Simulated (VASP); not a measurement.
YbAs, 2 atoms in the cell. The structure is cubic, space group Fm-3m (No. 225). The conventional cell has a = 5.698 Å, b = 5.698 Å, c = 5.698 Å, α = 90.00°, β = 90.00°, γ = 90.00°. Yb (site symmetry m-3m) has 6 As at 2.85 Å as nearest neighbours. As (site symmetry m-3m) has 6 Yb at 2.85 Å as nearest neighbours. 

| Item | Value |
| --- | --- |
| Program | VASP 6.6.1 |
| Task | single point |
| Functional | PBE |
| Potentials or basis | VASP PAW PBE potentials, release 64 (Yb, As) |
| Cutoff | 520 eV |
| k mesh | 8 × 8 × 8 |
| Occupations | gaussian, width 0.1 eV |
| Spin | collinear spin, ferromagnetic start |
| Starting moments | [1.0, 0.0] μB |
| Further INCAR settings | ALGO = Normal; EDIFF = 1e-06 |

Potentials or basis: VASP PAW PBE potentials, release 64 (Yb, As).

Run with:

```bash
$ cat potpaw_PBE.64/Yb/POTCAR potpaw_PBE.64/As/POTCAR > POTCAR
$ mpirun -np 1 vasp_std > vasp.out
```

Hardware: 1 thread of Intel(R) Xeon(R) Platinum 8488C (Sapphire Rapids) (shared host).

Question: How long does it take, and how much memory?

Answer: Run time: 99 s on 1 thread of Intel(R) Xeon(R) Platinum 8488C (Sapphire Rapids), on a shared host, peak memory 0.23 GiB. Counts: scf iterations 26, k points 29.
